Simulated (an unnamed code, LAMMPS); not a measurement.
# Al2O3 with crystalline order left by the classical run (155 atoms): where an added charge goes

Aim: add and remove one electron in Al2O3 with crystalline order left by the classical run (155 atoms), with atoms held and relaxed, and read trapping energy and localisation.

Program: the unnamed code. Level of theory: Kohn-Sham DFT, PBE, PAW (set soft_2), plane waves. Results are calculated unless marked as measured.

### Step 1. Starting point

The cell holds 155 atoms: 62 Al and 93 O. Its edges and angles: a = 11.819 Å, b = 11.819 Å, c = 11.819 Å, α = 90.0°, β = 90.0°, γ = 90.0°. 155 atoms (62 Al, 93 O) placed at random at 3.18 g/cm³, melted at 5000 K for 10 ps at fixed volume with the Morse and Coulomb pair potential with partial charges (Pedone, Malavasi, Menziani, Cormack and Segre, J. Phys. Chem. B 110, 11780 (2006)). Quenched from 5000 K to 300 K at 20 K/ps and fixed volume, held 5 ps, then minimised at fixed cell.

What the set-up can't give: The quench rate of 20 K/ps is orders of magnitude faster than experiment, which tends to freeze in extra defects. The network of bonds at the start is that of the classical potential that made the cell, and needn't be the one that DFT or experiment would give. Only the Γ point is sampled, in a cell whose shortest periodic width is 12 Å.

### Step 2. Single point at the start

The forces at the start show how far the geometry lies from a minimum of this functional.

File input.yaml:

```yaml
crystal:
  lattice:
    - [11.8191, 0.0, 0.0]
    - [0.0, 11.8191, 0.0]
    - [0.0, 0.0, 11.8191]
  atoms:
    - { symbol: Al, position: [0.54048, 0.42766, 0.32118] }
    - { symbol: Al, position: [0.3961, 0.69816, 0.08341] }
    - { symbol: Al, position: [0.40388, 0.30223, 0.48149] }
    - { symbol: Al, position: [0.49342, 0.46169, 0.00317] }
    - { symbol: Al, position: [0.39738, 0.55941, 0.50078] }
    - { symbol: Al, position: [0.59919, 0.84911, 0.16048] }
    - { symbol: Al, position: [0.54586, 0.69808, 0.66292] }
    - { symbol: Al, position: [0.76837, 0.81614, 0.56243] }
    - { symbol: Al, position: [0.53253, 0.17779, 0.00677] }
    - { symbol: Al, position: [0.39228, 0.82651, 0.51256] }
    - { symbol: Al, position: [0.88374, 0.68638, 0.75936] }
    - { symbol: Al, position: [0.75166, 0.30729, 0.06125] }
    - { symbol: Al, position: [0.1603, 0.94416, 0.24468] }
    - { symbol: Al, position: [0.11336, 0.80708, 0.83436] }
    - { symbol: Al, position: [0.39215, 0.45406, 0.75237] }
    - { symbol: Al, position: [0.50387, 0.20524, 0.6729] }
    - { symbol: Al, position: [0.92628, 0.04734, 0.46705] }
    - { symbol: Al, position: [0.15392, 0.85859, 0.50073] }
    - { symbol: Al, position: [0.23494, 0.44647, 0.33505] }
    - { symbol: Al, position: [0.15331, 0.20345, 0.25352] }
    - { symbol: Al, position: [0.79675, 0.18201, 0.66259] }
    - { symbol: Al, position: [0.92879, 0.04325, 0.88388] }
    - { symbol: Al, position: [0.38445, 0.06775, 0.16461] }
    - { symbol: Al, position: [0.66475, 0.53668, 0.15416] }
    - { symbol: Al, position: [0.91196, 0.34455, 0.1904] }
    - { symbol: Al, position: [0.54148, 0.93268, 0.66267] }
    - { symbol: Al, position: [0.01356, 0.58169, 0.2615] }
    - { symbol: Al, position: [0.28232, 0.90969, 0.9908] }
    - { symbol: Al, position: [0.1259, 0.5569, 0.83485] }
    - { symbol: Al, position: [0.63188, 0.17953, 0.24876] }
    - { symbol: Al, position: [0.64807, 0.56999, 0.84132] }
    - { symbol: Al, position: [0.13857, 0.444, 0.58192] }
    [... 117 atom lines left out ...]
    - { symbol: O, position: [0.61306, 0.56732, 0.31303] }
    - { symbol: O, position: [0.38653, 0.05853, 0.33446] }
    - { symbol: O, position: [0.86109, 0.8207, 0.04013] }
    - { symbol: O, position: [0.76639, 0.42528, 0.15628] }
    - { symbol: O, position: [0.1653, 0.07136, 0.33021] }
    - { symbol: O, position: [0.14808, 0.55655, 0.67098] }
kpoints:
  mp_grid: { grid: [1, 1, 1] }
hamiltonian:
  xc: pbe
scf:
  occupations: { method: gaussian, width: 0.025 }
output:
  forces: true
```

Command:

```bash
$ dft run input.yaml --threads 4 --pin off --max-ram 8192MiB --backend cpu --events-out ev --progress --plain --runs-dir out
```

Numbers of over 12 decimals in the logs are rounded to 6 here.

The program printed:

```text
Engine: dft, aarch64-unknown-linux-gnu
Pseudopotentials: kind: paw
Pseudopotential: Al, paw, valence charge 3, recommended cutoff 420 eV (normal), Al.paw
Pseudopotential: O, paw, valence charge 6, recommended cutoff 420 eV (normal), O.paw
[... 5 lines on functional and potentials left out ...]
Crystal: 155 atoms, lattice volume = 1651.023 Å³
Basis set: ecut = 420 eV, 32423 PW (Γ), exchange–correlation on 160×160×160 points (8 copies of the dense FFT grid, shifted against one another)
Bands: 527, of which v1, the nominal top of the filled ones, is band 372 counted from 1 (371 counted from 0)
Symmetry: 1 space group operations
Space group: P1 (ITA 1), of the structure as read, at distance tolerance 1.2e-4 Å
k-points: 1
[... 5 lines on functional and potentials left out ...]
Initial density: superposition of atomic densities (neutral atoms: chi_scale 0, normalization atom), corrected by the library's trained network
Initial wavefunctions: pseudopotential atomic-orbital guess
Functional: x = pbe(κ = 0.804, μ = 0.219515), c = pbe(β = 0.066725)
SCF iter   1: F=—  HF=-86310.609133 eV  |F-HF|=—  |Δ(HF+E_count)|=         —  Δρ=2.19e-3  dr2=1.28e-1  ethr=1.77e-3  ⟨swp⟩=6.0  Hψ=2349  notcnv=0  defer=76
preconditioner: auto → Resta (q_TF=auto, 2.389 Å⁻¹)  ε∞=3.5  [insulator: Δε(μ)=3.206 eV  Ē_g=15.712 eV  σ=0.025 eV  W_gap=1.00  n_scr=388 (ndim 8)  ℏωp=24.9 eV  f_vac=0.031  D(μ)=0.00/eV (n_scr^D=0)  ε∞_Penn≈3.5]
SCF iter   2: F=—  HF=-86310.597105 eV  |F-HF|=—  |Δ(HF+E_count)|=   1.20e-2  Δρ=1.18e-3  dr2=2.81e-2  ethr=1.73e-5  ⟨swp⟩=2.0  Hψ=986  notcnv=0  defer=148
SCF iter   3: F=—  HF=-86310.599488 eV  |F-HF|=—  |Δ(HF+E_count)|=   2.38e-3  Δρ=5.01e-4  dr2=6.94e-3  ethr=3.78e-6  ⟨swp⟩=2.0  Hψ=664  notcnv=0  defer=52
automatic band count: iteration 3 solves 431 bands in place of 527: the levels show a gap, and the empty bands left out lie too high to hold charge; the band table lists the bands solved (type scf.n_extra_bands for more)
SCF iter   4: F=—  HF=-86310.599380 eV  |F-HF|=—  |Δ(HF+E_count)|=   1.08e-4  Δρ=1.52e-4  dr2=4.12e-4  ethr=9.32e-7  ⟨swp⟩=2.0  Hψ=665  notcnv=0  defer=52
SCF iter   5: F=—  HF=-86310.599534 eV  |F-HF|=—  |Δ(HF+E_count)|=   1.54e-4  Δρ=1.04e-4  dr2=1.40e-4  ethr=5.54e-8  ⟨swp⟩=2.0  Hψ=751  notcnv=0  defer=52
SCF iter   6: F=—  HF=-86310.599526 eV  |F-HF|=—  |Δ(HF+E_count)|=   7.50e-6  Δρ=2.31e-5  dr2=9.92e-6  ethr=1.88e-8  ⟨swp⟩=3.0  Hψ=749  notcnv=0  defer=52
SCF iter   7: F=—  HF=-86310.598187 eV  |F-HF|=—  |Δ(HF+E_count)|=   1.34e-3  Δρ=1.32e-5  dr2=2.45e-6  ethr=1.33e-9  ⟨swp⟩=3.0  Hψ=804  notcnv=0  defer=52
SCF iter   8: F=—  HF=-86310.598190 eV  |F-HF|=—  |Δ(HF+E_count)|=   2.05e-6  Δρ=8.03e-6  dr2=8.88e-7  ethr=3.29e-10  ⟨swp⟩=2.0  Hψ=727  notcnv=0  defer=52
SCF iter   9: F=—  HF=-86310.598190 eV  |F-HF|=—  |Δ(HF+E_count)|=   1.81e-7  Δρ=3.12e-6  dr2=1.24e-7  ethr=1.19e-10  ⟨swp⟩=2.0  Hψ=727  notcnv=0  defer=52
SCF iter  10: F=-86310.598190 eV  HF=-86310.598190 eV  |F-HF|=1.46e-8  |Δ(HF+E_count)|=   1.82e-8  Δρ=9.18e-7  dr2=1.32e-8  ethr=1.34e-11  ⟨swp⟩=4.0  Hψ=1306  notcnv=0
SCF 1 converged in 10 iterations: F = -86310.598190 eV  dr2 = 1.32e-8
  greatest PAW one-centre occupation: 0.862 electrons in one spin orbital (limit 2), on the O atom at site 106 (counted from 0), in its partial waves of l = 0
SCF converged after 10 iterations
Free energy (F): -86310.598190 eV
Harris-Foulkes:  -86310.598190 eV  (|F-HF|=1.46e-8)
Internal energy: -86310.598190 eV  (E = F + TS)
E sigma→0 (E₀):  -86310.598190 eV
Fermi energy:    7.630646 eV
--- Per-component energies (eV) ---
  E_band       = -854.850910
  E_kinetic    = 18098.591021
  E_local      = -38803.244149  (includes V_loc(G=0)·N_el)
  E_nonlocal   = 5034.379077
  E_hartree    = 14553.082623
  E_xc         = -9428.021718
  E_vxc        = -10688.779867  (∫ρ·V_xc dr)
  E_paw        = -43724.584282  (= ΣΔE_a)
  E_vpaw       = -3602.194860  (= ΣTr[D̂ρ^β])
  E_aug_tail   = 0.233875  (compensation charges beyond the density's cutoff)
  E_ewald      = -32041.034635
  E_smearing   = -0.000000  (= −TS)
  E_closure    = 0.000000  (closes the sum)
  Σ components = -86310.598190   (vs F -86310.598190, Δ=0.00e0)
--- Forces (eV/Å), atoms counted from 1 ---
  atom   1  Al    -0.25952792     0.39278193    -0.12412223
  atom   2  Al     0.29625371    -0.28790010     0.28153912
  atom   3  Al     0.11955191     0.13484279     0.64670332
  atom   4  Al     0.33973344     0.24673976     0.25649146
  atom   5  Al    -0.20625060     0.51680562    -0.05620175
  atom   6  Al     0.38105100    -0.40197534     0.73747417
  atom   7  Al    -0.48901172     0.56324087    -0.32231006
  atom   8  Al     0.10033323     0.03245644    -0.09355062
  atom   9  Al     0.11041397    -0.08606913    -0.63100055
  atom  10  Al     0.44159461    -0.17685183    -0.02733674
  atom  11  Al    -0.17747421     0.05249562    -0.25983789
  atom  12  Al    -0.04536466     0.32782847     0.28206984
  atom  13  Al     0.28604279     0.11508731     0.23092273
  atom  14  Al    -0.13411025    -0.23583024    -0.94755512
[...]
atom 154  O     -0.37666132    -0.12498299     0.13942511
  atom 155  O     -0.30285574     0.67576821     0.91250734
  max |Σ_I F_I| component: 1.91e-4 eV/Å
```

Wall time 24 s (4 threads of Arm Neoverse V1, shared host); peak memory 2.3 GiB.

The r.m.s. force at the start is 0.41 eV/Å.

### Step 3. Relaxation

The atoms are relaxed in the fixed cell, aiming at the force tolerance of the input.

File input.yaml:

```yaml
crystal:
  lattice:
    - [11.8191, 0.0, 0.0]
    - [0.0, 11.8191, 0.0]
    - [0.0, 0.0, 11.8191]
  atoms:
    [... the 155 atom lines of step 2 ...]
kpoints:
  mp_grid: { grid: [1, 1, 1] }
hamiltonian:
  xc: pbe
scf:
  occupations: { method: gaussian, width: 0.025 }
output:
  forces: true
relax:
  f_tol: 0.05
  max_steps: 120
```

The program printed:

```text
[...]
Crystal: 155 atoms, lattice volume = 1651.023 Å³
Basis set: ecut = 420 eV, 32423 PW (Γ), exchange–correlation on 160×160×160 points (8 copies of the dense FFT grid, shifted against one another)
Bands: 527, of which v1, the nominal top of the filled ones, is band 372 counted from 1 (371 counted from 0)
Symmetry: 1 space group operations
[...]
k-points: 1
[...]
SCF iter   1: F=—  HF=-86310.609132 eV  |F-HF|=—  |Δ(HF+E_count)|=         —  Δρ=2.19e-3  dr2=1.28e-1  ethr=1.77e-3  ⟨swp⟩=6.0  Hψ=2349  notcnv=0  defer=76
[...]
SCF iter   6: F=-86310.598186 eV  HF=-86310.598180 eV  |F-HF|=6.43e-6  |Δ(HF+E_count)|=   1.36e-5  Δρ=2.26e-5  dr2=9.70e-6  ethr=8.40e-9  ⟨swp⟩=2.0  Hψ=1648  notcnv=0
SCF 1 converged in 6 iterations: F = -86310.598186 eV  dr2 = 9.70e-6
[...]
relax step   1: F+E_penalty+E_count = -86310.59818625 eV  Δ(F+E_penalty+E_count) = +0.000e0 eV  max|allowed force component| = 1.432e0 eV/Å  Δτ_max = 0.0000 Å  (6 SCF iters, dr2 threshold 6.25e-5 eV, accepted)
[...]
relax step   2: F+E_penalty+E_count = -86311.77703233 eV  Δ(F+E_penalty+E_count) = -1.179e0 eV  max|allowed force component| = 7.016e-1 eV/Å  Δτ_max = 0.0496 Å  (5 SCF iters, dr2 threshold 1.00e-4 eV, accepted)
[...]
relax step   3: F+E_penalty+E_count = -86312.67472520 eV  Δ(F+E_penalty+E_count) = -8.977e-1 eV  max|allowed force component| = 1.142e-1 eV/Å  Δτ_max = 0.2000 Å  (7 SCF iters, dr2 threshold 3.08e-5 eV, accepted)
[...]
relax step   4: F+E_penalty+E_count = -86312.72415193 eV  Δ(F+E_penalty+E_count) = -4.943e-2 eV  max|allowed force component| = 4.778e-2 eV/Å  Δτ_max = 0.1530 Å  (9 SCF iters, accepted)
SCF converged after 9 iterations
Free energy (F): -86312.724152 eV
[...]
Internal energy: -86312.724152 eV  (E = F + TS)
E sigma→0 (E₀):  -86312.724152 eV
Fermi energy:    7.548834 eV
[...]
--- Forces (eV/Å), atoms counted from 1 ---
  atom   1  Al     0.01546669     0.03178338    -0.00318791
  atom   2  Al     0.01708174     0.02272970     0.01226755
  atom   3  Al     0.01922623    -0.00300309     0.00713892
  atom   4  Al     0.00626501    -0.00975486    -0.00924238
  atom   5  Al     0.01015716    -0.00051392    -0.00721469
  atom   6  Al     0.00490442     0.02254218     0.01283521
  atom   7  Al    -0.00353399     0.01654401    -0.00649909
  atom   8  Al    -0.00726405     0.01419912     0.00571657
  atom   9  Al    -0.00088031    -0.00623655    -0.01581815
  atom  10  Al     0.00840138     0.01175565    -0.00241419
  atom  11  Al    -0.00971015     0.00004488    -0.00233142
  atom  12  Al    -0.03162569    -0.00816543     0.00713428
  atom  13  Al     0.00633403     0.00796822    -0.00863611
  atom  14  Al     0.00238647     0.00143577    -0.00739405
[...]
atom 154  O     -0.00840999     0.00845070    -0.00833805
  atom 155  O      0.00486764     0.00459317     0.00296573
  max |Σ_I F_I| component: 5.73e-4 eV/Å
--- Relaxed structure (4 steps of the walk, 4 accepted, 0 SCFs on fresh bases) ---
  F+E_penalty+E_count = -86312.72415193 eV   max|allowed force component| = 4.778e-2 eV/Å
  atoms:
    - { symbol: Al, position: [0.542007, 0.430445, 0.323616] }
    - { symbol: Al, position: [0.397191, 0.696776, 0.082038] }
    - { symbol: Al, position: [0.399328, 0.308746, 0.488351] }
    - { symbol: Al, position: [0.493568, 0.465349, 0.00359005] }
[...]
- { symbol: O, position: [0.147305, 0.562181, 0.671887] }
```

It took 80 s on 4 threads; peak memory 2.3 GiB.

The relaxation converged after 4 steps, 2.13 eV below its start, with a largest force component of 0.048 eV/Å.

(Part 1 of 5 ends here.)

[Logs are printed without paths, hosts, clocks, repeated set-up lines and the standing remarks that a program may print on its own settings, such as how far it seeks lower states.]

[Hosts, paths, dates, database ids (printed as entryN), source tags and the programs' standing remarks are cut or masked in the printed files.]
